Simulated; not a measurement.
Crystal: TiTe2.

```
Te Ti
1.0
     3.77700    0.00000    0.00000
    -1.88850    3.27098    0.00000
     0.00000    0.00000    6.49800
Te Ti
2 1
Direct
  0.33333 0.66667 0.73720
  0.66667 0.33333 0.26280
  0.00000 0.00000 0.00000
```

Base run:

```yaml
Program: an electronic-structure code
Functional: LDA
Potentials_or_basis: all-electron LAPW, scalar-relativistic
Cutoff: 221 eV (chosen from the basis error)
Basis_error_allowed: 0.002 eV/atom
k_mesh: 8 × 8 × 4
Occupations: fermi-dirac, width 0.05 eV
Spin: no spin polarisation
```

Its results: pressure -4.1 GPa; largest force 0.308 eV/Å.

**Question.** After a change of settings the same cell gave: pressure -2.3 GPa; largest force 0.129 eV/Å. Which change was it?
A. functional from LDA to PBE
B. functional from LDA to PBEsol
C. functional from LDA to r2SCAN

**Answer.** B.

PBEsol binds less tightly than LDA, so the same cell stands under more pressure.

Caveats: this functional lacks dispersion, which binds the layers, so the pressure and a relaxed spacing across them are unreliable (some runs).

Wall-clock times with 3 atoms in the input: LDA band structure, 13 s; PBEsol band structure, 13 s; PBE band structure, 13 s; r2SCAN band structure, 16 s. They ran on 2 threads of Arm Neoverse V2. Each time covers all that its run computed. The hosts were shared with other jobs. The program was a development build.
